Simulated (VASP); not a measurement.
Ni3Se2:

```
Se Ni
1.0
     3.01509    1.74076    2.42004
    -3.01509    1.74076    2.42004
     0.00000   -3.48153    2.42004
Se Ni
2 3
Direct
  0.75000 0.75000 0.75000
  0.25000 0.25000 0.25000
  0.25000 0.75000 0.50000
  0.75000 0.50000 0.25000
  0.50000 0.25000 0.75000
```

- Program: VASP 6.6.1
- Task: single point
- Functional: PBE
- Potentials or basis: VASP PAW PBE potentials, release 64 (Se, Ni)
- Cutoff: 520 eV
- k mesh: 6 × 6 × 6
- Occupations: fermi-dirac, width 0.05 eV
- Spin: collinear spin, ferromagnetic start
- Starting moments: [0.0, 0.0, 1.0, 1.0, 1.0] μB

On this cell: pressure 2.1 GPa; largest force 0.515 eV/Å; net moment 0.00 μB per cell; band gap on the k mesh none (metal or under the smearing width).

The same run follows on a disturbed copy (atoms moved at random, drawn with an rms of 0.05 Å):

```
Se Ni
1.0
     3.01509    1.74076    2.42004
    -3.01509    1.74076    2.42004
     0.00000   -3.48153    2.42004
Se Ni
2 3
Direct
  0.74261 0.74647 0.76160
  0.25363 0.24593 0.24412
  0.25397 0.74842 0.49791
  0.73842 0.49204 0.24194
  0.50183 0.25570 0.75144
```

Task: What does the disturbed cell give?

Result: The energy (extrapolated to zero smearing) moves by +14.1 meV/atom; pressure 2.6 GPa; largest force 0.982 eV/Å; net moment 0.00 μB per cell; band gap on the k mesh none (metal or under the smearing width).

Forces in eV/Å, atoms in the order of the input:
```
Se   0.099  0.830  0.516
Se  -0.329 -0.502 -0.630
Ni  -0.392 -0.194 -0.206
Ni   0.371 -0.082  0.883
Ni   0.250 -0.052 -0.564
```

Stress tensor (GPa, compression positive):
```
 0.70 -0.77  0.14
-0.77  3.21  0.43
 0.14  0.43  3.89
```

Caveats: the cell's inner coordinates are idealised or old, which leaves forces on the atoms.

Run times: of two timed runs behind this (PBE single point; inputs of 5 atoms), the shorter took 2.1 min of wall time and the longer 7.8 min, on one MPI rank of Intel Xeon Platinum 8488C (Sapphire Rapids). Launch command: `mpirun -np 1 vasp_std > vasp.out`. The hosts were shared with other jobs, which can slow a run.
